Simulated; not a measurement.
Geometry optimisation: input, command and trajectory.

```yaml
crystal:
  lattice:
    - [3.3639704417, 0.0, 0.0]
    - [0.0, 35.8565695626, 0.0]
    - [0.0, 0.0, 3.7019731431]
  atoms:
    - { symbol: Si, position: [0.0, 0.967154637, 0.4999825138] }
    - { symbol: Si, position: [0.0, 0.032845363, 0.5000174862] }
    - { symbol: Si, position: [0.5, 0.032845363, -1.74862e-05] }
    - { symbol: Si, position: [0.5, 0.967154637, 1.0000174862] }
basis:
  ecutwfc: 420
kpoints:
  mp_grid: { grid: [12, 2, 12] }
hamiltonian:
  xc: pbesol
scf:
  occupations: { method: gaussian, width: 0.1 }
output:
  forces: true
  stress: true
  eigenvalues: true
relax:
  adjacent_minimum: "off"
  f_tol: 0.01
  max_steps: 60
  cell: { stress_tol: 0.1 }
```

```bash
dft run input.yaml --threads 1 --pin off --max-ram 2560MiB --backend cpu --events-out ev --progress --plain --runs-dir out
```

Computed with an electronic-structure code, DFT PBEsol, scalar-relativistic, plane waves, PAW.

Of 4 frames 3 are shown, positions in Å and forces in eV/Å; the SCF threshold varies from step to step. Steps run on the plane waves of an earlier cell, with a Pulay correction in the pressure. The basis is chosen afresh for the last frame, the zero of the energies, and at times for earlier ones too; energy and pressure step there, also at an unchanged geometry.

```xyz
4
Lattice="3.3640 0.0000 0.0000 0.0000 35.8566 0.0000 0.0000 0.0000 3.7020" Properties=species:S:1:pos:R:3:forces:R:3 pbc="T T T" step=1 free_energy_over_end_meV_per_atom=1.56 pressure_GPa=0.08
Si    0.0000   34.6788    1.8509    0.0000   -0.2012    0.0007
Si    0.0000    1.1777    1.8511    0.0000    0.2012   -0.0007
Si    1.6820    1.1777   -0.0001    0.0000    0.2012    0.0007
Si    1.6820   34.6788    3.7020    0.0000   -0.2012   -0.0007
4
Lattice="3.3543 0.0000 0.0000 0.0000 35.8586 0.0000 0.0000 0.0000 3.7064" Properties=species:S:1:pos:R:3:forces:R:3 pbc="T T T" step=2 free_energy_over_end_meV_per_atom=0.18 pressure_GPa=0.02
Si    0.0000   34.6716    1.8532    0.0000   -0.0686    0.0004
Si    0.0000    1.1870    1.8533    0.0000    0.0686   -0.0004
Si    1.6771    1.1870    0.0000    0.0000    0.0686    0.0004
Si    1.6771   34.6716    3.7065    0.0000   -0.0686   -0.0004
4
Lattice="3.3496 0.0000 0.0000 0.0000 35.8619 0.0000 0.0000 0.0000 3.7070" Properties=species:S:1:pos:R:3:forces:R:3 pbc="T T T" step=4 free_energy_over_end_meV_per_atom=0.00 pressure_GPa=0.00
Si    0.0000   34.6701    1.8535    0.0000   -0.0037    0.0001
Si    0.0000    1.1917    1.8535    0.0000    0.0037   -0.0001
Si    1.6748    1.1917    0.0000    0.0000    0.0037    0.0001
Si    1.6748   34.6701    3.7071    0.0000   -0.0037   -0.0001
```

Time: 3.2 min on 1 thread of AMD EPYC 7R43 64-Core Processor (Zen 3), on a shared host, peak memory 0.91 GiB.